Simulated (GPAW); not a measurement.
Crystal: SrC2.

```xyz
3
Lattice="-2.0572 2.0572 3.3830 2.0572 -2.0572 3.3830 2.0572 2.0572 -3.3830" Properties=species:S:1:pos:R:3 pbc="T T T"
Sr    0.0000    0.0000    0.0000
C     0.0000    0.0000    3.9784
C     0.0000    0.0000    2.7876
```

* Program: GPAW 26.7.0
* Task: single point
* Functional: PBE
* Potentials or basis: GPAW PAW data sets (gpaw-data 1.2.1)
* Cutoff: 800 eV
* Basis: pw
* k mesh: 9 × 9 × 9
* Occupations: fermi-dirac, width 0.05 eV
* Spin: no spin polarisation

On this cell: pressure 7.2 GPa; largest force 6.652 eV/Å; band gap on the k mesh 1.98 eV, indirect (least direct gap 2.73 eV).

The same run follows on a disturbed copy (atoms moved at random, drawn with an rms of 0.05 Å):

```
Sr C
1.0
    -2.05715    2.05715    3.38300
     2.05715   -2.05715    3.38300
     2.05715    2.05715   -3.38300
Sr C
1 2
Cartesian
  -0.0215 0.0150 -0.0216
  0.0226 0.0450 3.9860
  0.0310 0.0454 2.8114
```

Q: What does the disturbed cell give?

A: The energy moves by +43.0 meV/atom; pressure 9.1 GPa; largest force 8.652 eV/Å; band gap on the k mesh 2.04 eV, indirect (least direct gap 2.78 eV).

Forces on the atoms (eV/Å):
```
Sr   0.113  0.071  0.128
C   -0.105 -0.037  8.525
C   -0.008 -0.034 -8.652
```

Stress tensor (GPa, compression positive):
```
-0.09  0.07 -0.29
 0.07 -0.08 -0.03
-0.29 -0.03 27.47
```

Caveats: an odd mesh through Γ misses points on the zone boundary, where band edges often lie; forces of over 1 eV/Å show positions far from the minimum, so gaps and moduli don't describe the material at rest (some runs).

Time and hardware: of two timed runs behind this (PBE single point; inputs of 3 atoms), the shorter took 84 s of wall time and the longer 7 min, on one thread of Arm Neoverse V2. The hosts were shared, so the times are rough.
